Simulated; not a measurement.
An input (plane waves, PAW) for LaI that has something wrong with it:

```yaml
crystal:
  lattice:
    - [3.977286033218, 0.0, 0.0]
    - [-1.988643016609, 3.444430742884, 0.0]
    - [0.0, 0.0, 9.712799267]
  atoms:
    - { symbol: La, position: [0.0, 0.0, 0.0] }
    - { symbol: La, position: [0.0, 0.0, 0.5] }
    - { symbol: I, position: [0.3333333333333, 0.6666666666667, 0.25] }
    - { symbol: I, position: [0.6666666666667, 0.3333333333333, 0.75] }
basis:
  ecutwfc: 420
  ecutrho_ratio: 4
kpoints:
  mp_grid: { grid: [10, 10, 4] }
hamiltonian:
  xc: pbe
scf:
  occupations: { method: fermi_dirac, width: 1.0 }
  max_iter: 100
output:
  forces: true
  stress: true
```

Launched as:
```sh
dft run input.yaml --threads 2 --pin off --max-ram 2662MiB --backend cpu --events-out ev --progress --plain --runs-dir out
```

What is wrong with it?

A smearing of electronvolts. Against the sound input: scf.occupations: {"method": "gaussian", "width": 0.05} → {"method": "fermi_dirac", "width": 1.0} (the cap on iterations is only a precaution).

What the program printed:

```
SCF iter   1: F=—  HF=-27537.716736 eV  |F-HF|=—  |Δ(HF+E_count)|=         —  Δρ=7.34e-2  dr2=8.47e0
SCF iter   2: F=—  HF=-27536.809474 eV  |F-HF|=—  |Δ(HF+E_count)|=   9.07e-1  Δρ=4.17e-2  dr2=2.96e0
SCF iter   3: F=—  HF=-27536.290803 eV  |F-HF|=—  |Δ(HF+E_count)|=   5.19e-1  Δρ=7.04e-3  dr2=1.31e-1
SCF iter   4: F=—  HF=-27536.267038 eV  |F-HF|=—  |Δ(HF+E_count)|=   2.38e-2  Δρ=2.13e-3  dr2=6.46e-3
SCF iter   5: F=—  HF=-27536.265449 eV  |F-HF|=—  |Δ(HF+E_count)|=   1.59e-3  Δρ=4.51e-4  dr2=5.21e-4
SCF iter   6: F=—  HF=-27536.265349 eV  |F-HF|=—  |Δ(HF+E_count)|=   1.00e-4  Δρ=1.35e-4  dr2=4.34e-5
SCF iter   7: F=—  HF=-27536.265317 eV  |F-HF|=—  |Δ(HF+E_count)|=   3.17e-5  Δρ=4.30e-5  dr2=3.74e-6
SCF iter   8: F=-27536.265317 eV  HF=-27536.265317 eV  |F-HF|=2.84e-8  |Δ(HF+E_count)|=   3.17e-7  Δρ=9.59e-6  dr2=1.26e-7
```

```
SCF 1 converged in 8 iterations: F = -27536.265317 eV  dr2 = 1.26e-7
SCF converged after 8 iterations
Free energy (F): -27536.265317 eV
E sigma→0 (E₀):  -27530.603816 eV
Entropy (-TS):   -11.323002 eV (-2830.751 meV/atom)
Fermi energy:    11.451831 eV
--- Forces (eV/Å), atoms counted from 1 ---
  atom   1  La     0.00000000     0.00000000     0.00000000
  atom   2  La     0.00000000     0.00000000     0.00000000
  atom   3  I      0.00000000     0.00000000     0.00000000
  atom   4  I      0.00000000     0.00000000     0.00000000
--- Stress (GPa, compression-positive) ---
        7.053785       0.000000       0.000000
        0.000000       7.053785       0.000000
        0.000000       0.000000       5.919726
  P = ⅓ Tr σ = 6.6758 GPa (66.758 kbar)
```

The run converged all the same; its pressure of 7 GPa shows the fault against the sound run's. Its energy lies -70 meV/atom from the sound one. Cost: 12 s on 2 threads of Arm Neoverse V2, on a shared host, peak memory 0.65 GiB. The run before the change (PBE, 420 eV, 10×10×4 mesh) gave:

| run | P (GPa) | gap on the mesh (eV) | cell moment (μB) | largest force component (eV/Å) |
| --- | --- | --- | --- | --- |
| sound | 0.0 | metal | – | 0.000 |
| spoiled | 6.7 | metal | – | 0.000 |

The chain of runs began from a cell as deposited in COD, expanded in volume.
